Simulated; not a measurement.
# In2Se3 (P-1): notebook, part 2 of 2

The steps go on from the part before.

### Step 4. Relaxation of cell and atoms, PBEsol+D3(BJ)-ATM

input.yaml reads:

```yaml
crystal:
  lattice:
    - [3.9754087609, 0.0, 0.0]
    - [1.986098734, 3.4440312671, 0.0]
    - [0.0164400351, 0.028333768, 9.864078364]
  atoms:
    - { symbol: In, position: [0.66684806, 0.66583123, 0.1896293] }
    - { symbol: In, position: [0.33315194, 0.33416877, 0.8103707] }
    - { symbol: Se, position: [0.6665612, 0.66881569, 0.67634528] }
    - { symbol: Se, position: [0.3334388, 0.33118431, 0.32365472] }
    - { symbol: Se, position: [0.0, 0.0, 0.0] }
hamiltonian:
  xc: pbesol
  pseudopotentials: { kind: paw }
  dispersion: d3bjatm
kpoints:
  mp_grid: { grid: [8, 8, 3] }
scf:
  occupations: { method: fermi_dirac, width: 0.05 }
output:
  forces: true
  stress: true
  eigenvalues: true
  write_density: true
  write_potential: true
  elf: true
  volumetric_format: npy
relax:
  f_tol: 0.01
  max_steps: 40
  cell: { stress_tol: 0.05 }
```

Potentials or basis: built-in PAW.

Started as:

```sh
$ dft run input.yaml --threads 2 --pin off --max-ram 5632MiB --backend cpu --events-out ev --progress --plain --runs-dir out
```

Standard output:

```text
Warning: RAYON_NUM_THREADS=2 ignored (pool sized by the plan → 2); use --threads N
Engine: dft, x86_64-unknown-linux-gnu
Pseudopotentials: kind: paw
Pseudopotential: In, paw, valence charge 13, recommended cutoff 420 eV (normal), In.paw
Pseudopotential: Se, paw, valence charge 16, recommended cutoff 420 eV (normal), Se.paw
Functional definition: PBEsol
  exchange = pbesol_x
  correlation = pbesol_c
Crystal: 5 atoms, lattice volume = 135.053 Å³
Basis set: ecut = 420 eV, 2667 PW (Γ), exchange–correlation on 54×54×144 points (8 copies of the dense FFT grid, shifted against one another)
Bands: 45, of which v1, the nominal top of the filled ones, is band 37 counted from 1 (36 counted from 0)
Symmetry: 2 space group operations
Space group: P-1 (ITA 2), of the structure as read, at distance tolerance 5.1e-5 Å
k-points: 98 of 192
Non-local potential: In, projectors of the file, l = 0: 2, l = 1: 2, l = 2: 2, l = 3: 2
Non-local potential: Se, projectors of the file, l = 0: 2, l = 1: 2, l = 2: 3, l = 3: 1
PAW form: soft (Blöchl's): semilocal exchange-correlation on the pseudo side does not see the compensation charge
PAW frozen core: In, regenerated for the run's functional, and the local potential with it (the file was generated under x = pbe(κ = 0.804, μ = 0.2195149727645171), c = pbe(β = 0.06672455060314922))
PAW frozen core: Se, regenerated for the run's functional, and the local potential with it (the file was generated under x = pbe(κ = 0.804, μ = 0.2195149727645171), c = pbe(β = 0.06672455060314922))
PAW one-centre angular grid: In, 590 points (default); XC on 64 Gauss nodes
PAW one-centre angular grid: Se, 590 points (default); XC on 64 Gauss nodes
Initial density: superposition of atomic densities (neutral atoms: chi_scale 0, normalization atom), corrected by the library's trained network
Initial wavefunctions: pseudopotential atomic-orbital guess
[... 108 lines left out ...]
  E_disp       = -1.616326  (pairwise vdW)
  E_core_change = 3.497156  (= ΣΔE_core)
  E_smearing   = -0.006221  (= −TS)
  E_closure    = 0.000000  (closes the sum)
  Σ components = -27327.384540   (vs F -27327.384540, Δ=0.00e0)
--- Forces (eV/Å), atoms counted from 1 ---
  atom   1  In     0.00002302     0.00005188     0.00743350
  atom   2  In    -0.00002302    -0.00005188    -0.00743350
  atom   3  Se    -0.00005350    -0.00008298     0.00179256
  atom   4  Se     0.00005350     0.00008298    -0.00179256
  atom   5  Se     0.00000000     0.00000000     0.00000000
  max |Σ_I F_I| component: 0.00e0 eV/Å
--- Stress (GPa, compression-positive) ---
       -0.013130       0.000135      -0.000308
        0.000135      -0.013457      -0.000439
       -0.000308      -0.000439      -0.006477
  P = ⅓ Tr σ = -0.0110 GPa (-0.110 kbar)
--- Band table (eV; the first three rows and the last of 98) ---
  k-point 0: bands = ["-38.3381", "-38.3381", "-38.3297", "-38.3297", "-38.3251", "-38.0292", "-38.0292", "-38.0291", "-38.0291", "-38.0141", "-38.0141", "-38.0134", "-38.0134", "-38.0074", "-38.0074", "-5.3550", "-5.3550", "-5.3389", "-5.3389", "-5.3285", "-5.3267", "-5.2356", "-5.2356", "-5.2215", "-5.2215", "-4.8631", "-3.8508", "-3.7545", "3.2982", "4.6790", "7.9541", "7.9543", "8.1509", "8.1516", "8.5811", "8.5815", "8.6661", "9.5492", "11.7937", "11.9669", "13.7140", "13.7143", "14.2766", "14.8126", "14.8126"]
  k-point 1: bands = ["-38.3381", "-38.3381", "-38.3297", "-38.3297", "-38.3251", "-38.0292", "-38.0292", "-38.0291", "-38.0291", "-38.0141", "-38.0141", "-38.0134", "-38.0134", "-38.0074", "-38.0074", "-5.3554", "-5.3554", "-5.3384", "-5.3384", "-5.3293", "-5.3263", "-5.2356", "-5.2356", "-5.2215", "-5.2215", "-4.7697", "-4.2454", "-3.4239", "2.9175", "5.4866", "7.4936", "7.9063", "7.9066", "8.2522", "8.2528", "8.5260", "8.5263", "10.6374", "11.5908", "11.8495", "13.5831", "13.5831", "14.5133", "15.0913", "15.0915"]
  k-point 2: bands = ["-38.3381", "-38.3380", "-38.3297", "-38.3297", "-38.3251", "-38.0292", "-38.0292", "-38.0291", "-38.0291", "-38.0141", "-38.0141", "-38.0134", "-38.0134", "-38.0073", "-38.0073", "-5.4587", "-5.4193", "-5.3465", "-5.3312", "-5.2958", "-5.2938", "-5.2418", "-5.2323", "-5.2312", "-5.2172", "-4.7334", "-3.6940", "-3.5643", "3.3619", "4.6309", "6.9458", "7.2038", "7.5113", "7.7234", "8.1897", "8.4693", "8.8373", "10.6424", "11.7477", "12.6529", "13.3107", "13.9961", "14.1338", "15.1900", "15.3863"]
  k-point 97: bands = ["-38.3380", "-38.3377", "-38.3298", "-38.3297", "-38.3249", "-38.0292", "-38.0291", "-38.0288", "-38.0287", "-38.0141", "-38.0140", "-38.0136", "-38.0133", "-38.0071", "-38.0071", "-5.8253", "-5.6785", "-5.3345", "-5.3064", "-5.3009", "-5.2743", "-5.2206", "-5.1964", "-5.1707", "-5.1656", "-3.5913", "-2.8170", "-2.5453", "2.4452", "3.5477", "4.2261", "6.0600", "6.2253", "6.3571", "7.0792", "8.3576", "8.4290", "9.1147", "11.1309", "12.2536", "13.8799", "14.1874", "14.5231", "15.0335", "16.8374"]
--- Relaxed structure (6 steps of the walk, 6 accepted, 1 SCFs on fresh bases) ---
  F+E_penalty+E_count = -27327.38453968 eV   max|allowed force component| = 7.434e-3 eV/Å   (the final SCF, on the basis selected at the relaxed cell)
  cell:  # Å, volume = 120.4418 Å³
    - [3.9128141827652003, 0.0008834120824921741, -0.003261403099271891]
    - [1.9555920563602653, 3.3891013284434037, -0.006510757341150885]
    - [0.008095041059962723, 0.013901105327012248, 9.083618817649771]
  atoms:
    - { symbol: In, position: [0.6666651374291969, 0.6666074064158917, 0.20060090395273236] }
    - { symbol: In, position: [0.33333486257080286, 0.33339259358410833, 0.7993990960472677] }
    - { symbol: Se, position: [0.6666709484717841, 0.6667670127647853, 0.6509655216908239] }
    - { symbol: Se, position: [0.3333290515282158, 0.3332329872352148, 0.349034478309176] }
    - { symbol: Se, position: [0.0, 0.0, 0.0] }
```

Run time: 2.1 min. Hardware: 2 threads of Intel Xeon Platinum 8259CL at 2.50GHz (Skylake/Cascade Lake), shared host; peak memory 0.81 GiB.

Results:

| Quantity | Value |
| --- | --- |
| Free energy | -27327.3845 eV |
| Relaxed volume | 24.09 Å³/atom |
| Relaxed cell | a = 3.913 Å, b = 3.913 Å, c = 9.084 Å, α = 89.99°, β = 90.00°, γ = 60.00° |
| Space group after relaxing (to 0.05 Å) | P-3m1 (No. 164) |
| Energy gained by relaxing | 28.2 meV/atom |
| Ionic steps | 7 |
| Pressure after relaxing | 0.0 GPa |
| Largest force after relaxing | 0.007 eV/Å |
| Band gap on the k mesh | none (metal or under the smearing width) |

Forces in eV/Å, atoms in the order of the input:
```
In   0.000  0.000  0.007
In   0.000  0.000 -0.007
Se   0.000  0.000  0.002
Se   0.000  0.000 -0.002
Se   0.000  0.000  0.000
```

The path:
| step | energy change (eV) | largest force (eV/Å) | volume (Å³) |
| --- | --- | --- | --- |
| 1 | 0.0000 | 0.1331 | 135.05 |
| 2 | -0.0917 | 0.1196 | 119.82 |
| 3 | -0.1362 | 0.0463 | 121.12 |
| 4 | -0.1427 | 0.0029 | 119.56 |
| 5 | -0.1436 | 0.0152 | 120.37 |
| 6 | -0.1437 | 0.0077 | 120.44 |
| 7 | -0.1412 | 0.0074 | 120.44 |

Final structure:
```xyz
5
Lattice="3.9128 0.0009 -0.0033 1.9556 3.3891 -0.0065 0.0081 0.0139 9.0836" Properties=species:S:1:pos:R:3 pbc="T T T"
In    3.9138    2.2626    1.8157
In    1.9627    1.1413    7.2582
Se    3.9178    2.2694    5.9066
Se    1.9587    1.1345    3.1672
Se    0.0000    0.0000    0.0000
```

Levels at points of the mesh, in eV from the Fermi level:
```
             k point  band 34  band 35  band 36  band 37  band 38  band 39  band 40  band 41
  (0.00, 0.00, 0.00)    -0.77    -0.34    -0.34    -0.25     0.63     2.87     3.05     4.79
 (0.00, -0.50, 0.00)    -1.91    -1.46    -1.32    -0.90    -0.49     2.88     3.72     4.65
 (-0.50, 0.00, 0.00)    -1.91    -1.46    -1.32    -0.90    -0.49     2.88     3.72     4.65
(-0.50, -0.50, 0.00)    -1.91    -1.46    -1.32    -0.90    -0.49     2.88     3.72     4.65
```

Caveat: the plane-wave basis is chosen anew once the cell has moved, so the energies of steps on either side of that aren't comparable; pairwise dispersion overbinds metals, which lowers pressure and volume; the PAW data sets come from PBE, with cores solved anew for the run's functional, which leaves a small shift of forces and pressure.

### Step 5. Relaxation of cell and atoms, PBEsol+D4

input.yaml: that of step 4 with these lines changed.

```diff
@@ -14,3 +14,3 @@
   pseudopotentials: { kind: paw }
-  dispersion: d3bjatm
+  dispersion: d4
 kpoints:
@@ -23,6 +23,2 @@
   eigenvalues: true
-  write_density: true
-  write_potential: true
-  elf: true
-  volumetric_format: npy
 relax:
```

Started as:

```sh
$ dft run input.yaml --threads 2 --pin off --max-ram 5632MiB --backend cpu --events-out ev --progress --plain --runs-dir out
```

Run time: 2.5 min. Hardware: 2 threads of Intel Xeon Platinum 8259CL at 2.50GHz (Skylake/Cascade Lake), shared host; peak memory 0.78 GiB.

Results (log left out):

```
Free energy                            : -27326.9121 eV
Relaxed volume                         : 24.45 Å³/atom
Relaxed cell                           : a = 3.923 Å, b = 3.923 Å, c = 9.172 Å, α = 89.99°, β = 89.99°, γ = 60.00°
Space group after relaxing (to 0.05 Å) : P-3m1 (No. 164)
Energy gained by relaxing              : 19.2 meV/atom
Ionic steps                            : 8
Pressure after relaxing                : 0.0 GPa
Band gap on the k mesh                 : none (metal or under the smearing width)
```

Step by step:
```
step  energy change (eV)  largest force (eV/Å)  volume (Å³)
   1              0.0000                0.1300       135.05
   2             -0.0549                0.1000       121.27
   3             -0.0887                0.0645       123.98
   4             -0.0961                0.0514       121.72
   5             -0.0975                0.0583       122.29
   6             -0.0979                0.0123       122.25
   7             -0.0979                0.0003       122.27
   8             -0.0958                0.0004       122.27
```

Final structure:
```yaml
crystal:
  lattice:
    - [3.92328, 0.00083, -0.00314]
    - [1.96077, 3.39831, -0.00629]
    - [0.00844, 0.01445, 9.17168]
  atoms:
    - { symbol: In, position: [0.66667, 0.66657, 0.19954] }
    - { symbol: In, position: [0.33333, 0.33343, 0.80046] }
    - { symbol: Se, position: [0.66667, 0.66686, 0.65376] }
    - { symbol: Se, position: [0.33333, 0.33314, 0.34624] }
    - { symbol: Se, position: [0.00000, 0.00000, 0.00000] }
```

Levels at points of the mesh, in eV from the Fermi level:
```
             k point  band 34  band 35  band 36  band 37  band 38  band 39  band 40  band 41
  (0.00, 0.00, 0.00)    -0.71    -0.33    -0.33    -0.24     0.64     2.89     3.00     4.81
 (0.00, -0.50, 0.00)    -1.90    -1.45    -1.24    -0.83    -0.42     2.86     3.74     4.72
 (-0.50, 0.00, 0.00)    -1.90    -1.45    -1.24    -0.83    -0.42     2.86     3.74     4.72
(-0.50, -0.50, 0.00)    -1.90    -1.45    -1.24    -0.83    -0.42     2.86     3.74     4.72
```

Caveat: the plane-wave basis is chosen anew once the cell has moved, so the energies of steps on either side of that aren't comparable; pairwise dispersion overbinds metals, which lowers pressure and volume; the PAW data sets come from PBE, with cores solved anew for the run's functional, which leaves a small shift of forces and pressure.

### Step 6. Summary

```csv
level,gap on the mesh (eV),pressure (GPa),relaxed volume (Å³/atom)
PBEsol,none,0.0,25.62
PBEsol+D3(BJ),none,0.0,23.91
PBEsol+D3(BJ)-ATM,none,0.0,24.09
PBEsol+D4,none,0.0,24.45
```

Alike in all rows: task relaxation of cell and atoms; potentials or basis built-in PAW; no spin polarisation; cell relaxed; k mesh 8 × 8 × 3; cutoff (eV) 420; smearing fermi-dirac 0.05 eV.

Caveats: the plane-wave basis is chosen anew once the cell has moved, so the energies of steps on either side of that aren't comparable; the PAW data sets come from PBE, with cores solved anew for the run's functional, which leaves a small shift of forces and pressure; pairwise dispersion overbinds metals, which lowers pressure and volume (some runs).

Absolute energies hang on the potentials; compare differences alone.
